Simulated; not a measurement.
Crystal: CoPd.

```
Pd Co
1.0
     1.34593    0.77707    4.29392
    -1.34593    0.77707    4.29392
     0.00000   -1.55415    4.29392
Pd Co
1 1
Direct
  0.50000 0.50000 0.50000
  0.00000 0.00000 0.00000
```

The cell comes from a database or a generator and needn't be the stable form of this composition.

```yaml
Program: an electronic-structure code
Task: single point
Functional: PBEsol
Potentials_or_basis: all-electron LAPW, scalar-relativistic
Cutoff: 280 eV (chosen from the basis error)
Basis_error_allowed: 0.001 eV/atom
k_mesh: 11 × 11 × 11
Occupations: fermi-dirac, width 0.05 eV
Spin: collinear spin, ferromagnetic start
Starting_moments: "[0.0, 2.0] μB"
```

On this cell: pressure -10.1 GPa; largest force under 0.003 eV/Å; net moment 2.19 μB per cell; site moments Pd +0.29; Co +1.97 μB; band gap on the k mesh none (metal or under the smearing width).

The same run follows on a disturbed copy (atoms moved at random, drawn with an rms of 0.05 Å):

```xyz
2
Lattice="1.3459 0.7771 4.2939 -1.3459 0.7771 4.2939 0.0000 -1.5541 4.2939" Properties=species:S:1:pos:R:3 pbc="T T T"
Pd   -0.0210   -0.0392    6.4278
Co   -0.0276   -0.0229   -0.0307
```

What changes?

The energy (extrapolated to zero smearing) moves by +0.7 meV/atom; pressure -10.1 GPa; largest force 0.121 eV/Å; net moment 2.19 μB per cell; site moments Pd +0.29; Co +1.97 μB; band gap on the k mesh none (metal or under the smearing width).

Forces in eV/Å, atoms in the order of the input:
```
Pd  -0.011  0.026 -0.118
Co   0.011 -0.026  0.118
```

Stress tensor (GPa, compression positive):
```
-10.51  -0.01   0.02
 -0.01 -10.54  -0.02
  0.02  -0.02  -9.13
```

Timing: of two timed runs behind this (PBEsol single point; inputs of 2 atoms), the shorter took 3.4 min of wall time and the longer 17 min, on 2 threads of Intel Xeon at 2.5 GHz (Skylake/Cascade Lake). Launch command: `dft run input.yaml --threads 2 --pin off --max-ram 6144MiB --backend cpu --events-out ev --progress --plain --runs-dir out`. The hosts were shared with other jobs. The program was a development build.
